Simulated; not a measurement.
# Two inputs for SrYSi4N7

This input was run with an electronic-structure code:

```yaml
crystal:
  lattice:
    - [5.997, 0.0, 0.0]
    - [-2.9985, 5.1935543465, 0.0]
    - [0.0, 0.0, 9.659]
  atoms:
    - { symbol: Sr, position: [0.3333333333, 0.6666666667, 0.3682] }
    - { symbol: Sr, position: [0.6666666667, 0.3333333333, 0.8682] }
    - { symbol: "Y", position: [0.3333333333, 0.6666666667, 0.7377] }
    - { symbol: "Y", position: [0.6666666667, 0.3333333333, 0.2377] }
    - { symbol: Si, position: [0.1735, 0.347, 0.0469] }
    - { symbol: Si, position: [0.8265, 0.1735, 0.5469] }
    - { symbol: Si, position: [0.653, 0.8265, 0.0469] }
    - { symbol: Si, position: [0.8265, 0.653, 0.5469] }
    - { symbol: Si, position: [0.1735, 0.8265, 0.0469] }
    - { symbol: Si, position: [0.347, 0.1735, 0.5469] }
    - { symbol: Si, position: [0.0, 0.0, 0.3122] }
    - { symbol: Si, position: [0.0, 0.0, 0.8122] }
    - { symbol: "N", position: [0.0254, 0.5127, 0.0974] }
    - { symbol: "N", position: [0.5127, 0.0254, 0.5974] }
    - { symbol: "N", position: [0.4873, 0.5127, 0.0974] }
    - { symbol: "N", position: [0.9746, 0.4873, 0.5974] }
    - { symbol: "N", position: [0.4873, 0.9746, 0.0974] }
    - { symbol: "N", position: [0.5127, 0.4873, 0.5974] }
    - { symbol: "N", position: [0.0, 0.0, 0.1225] }
    - { symbol: "N", position: [0.0, 0.0, 0.6225] }
    - { symbol: "N", position: [0.8482, 0.6964, 0.3731] }
    - { symbol: "N", position: [0.1518, 0.8482, 0.8731] }
    - { symbol: "N", position: [0.3036, 0.1518, 0.3731] }
    - { symbol: "N", position: [0.1518, 0.3036, 0.8731] }
    - { symbol: "N", position: [0.8482, 0.1518, 0.3731] }
    - { symbol: "N", position: [0.6964, 0.8482, 0.8731] }
kpoints:
  mp_grid: { grid: [6, 6, 3] }
scf:
  occupations: { method: fermi_dirac, width: 0.02 }
  lower_state_search: "off"
hamiltonian:
  xc: pbe
  pseudopotentials: { kind: paw }
output:
  forces: true
  stress: true
  populations: true
  efg:
    quadrupole_moments_barn: { Sr: 0.305, "N": 0.02044 }
    contact_densities: true
accuracy: medium
```

```sh
dft run input.yaml --threads 1 --pin off --max-ram 2560MiB --backend cpu --events-out ev --progress --plain --runs-dir out
```

It converged. Of its output the block on the nuclei alone is shown, without the SCF iterations, energies, forces and stress (one atom of each set):

```
--- PAW observables at the nuclei: V_zz in 10²¹ V/m², potentials from the cell's mean, atoms counted from 1 ---
  atom   1  Sr V_zz =    -0.250597   η = 0.0000   by run symmetry: allowed   C_q = -1.8481 MHz
            electrostatic potential = -5511.495579 V   contact ρ = 401062.380115 e/Å³
  atom   3  Y  V_zz =    -0.490920   η = 0.0000   by run symmetry: allowed
            electrostatic potential = -5717.815256 V   contact ρ = 443896.522157 e/Å³
  atom   5  Si V_zz =    +5.630807   η = 0.2850   by run symmetry: allowed
            electrostatic potential = -1362.025737 V   contact ρ = 12804.755475 e/Å³
  atom  11  Si V_zz =    +3.646451   η = 0.0000   by run symmetry: allowed
            electrostatic potential = -1362.649036 V   contact ρ = 12804.661778 e/Å³
  atom  13  N  V_zz =    +3.183847   η = 0.2473   by run symmetry: allowed   C_q = +1.5736 MHz
            electrostatic potential = -518.564132 V   contact ρ = 1412.996065 e/Å³
  atom  19  N  V_zz =    -0.964422   η = 0.0000   by run symmetry: allowed   C_q = -0.4767 MHz
            electrostatic potential = -516.329902 V   contact ρ = 1413.172559 e/Å³
  atom  21  N  V_zz =    +2.394660   η = 0.2763   by run symmetry: allowed   C_q = +1.1835 MHz
            electrostatic potential = -518.893960 V   contact ρ = 1413.166943 e/Å³
```

Problem. Can these gradients be trusted, and how do they compare with a run on standard settings?

Solution. They agree with the standard run. Against the standard input the change is `scf.lower_state_search`: not typed → off; `accuracy`: not typed → medium. A site carries the number of its first atom; V_zz in 10²¹ V/m².

```tsv
site	V_zz standard	η standard	V_zz here	η here
Sr	-0.25	0.00	-0.25	0.00
Y	-0.49	0.00	-0.49	0.00
Si5	5.63	0.29	5.63	0.28
Si11	3.65	0.00	3.65	0.00
N13	3.18	0.25	3.18	0.25
N19	-0.96	0.00	-0.96	0.00
N21	2.39	0.28	2.39	0.28
```

No V_zz moves by more than 0.01. SCF iterations: 7 and 7.

On the reference run: At this cell the PBE pressure is 9 GPa, so with PBE the cell would grow if it were relaxed. The largest force is 0.8 eV/Å, so the atoms aren't at the calculated equilibrium and relaxing them would move these values. Without spin–orbit coupling (the program notes it for Sr and Y) the gradients can shift by some per cent, and by up to a factor of two, as the program warns.

Run times: of two timed runs behind this (inputs of 26 atoms), the shorter took 35 s of wall time and the longer 47 s, on one thread of Intel Xeon 6975P-C (Granite Rapids). The hosts were shared with other jobs. The program was a development build.
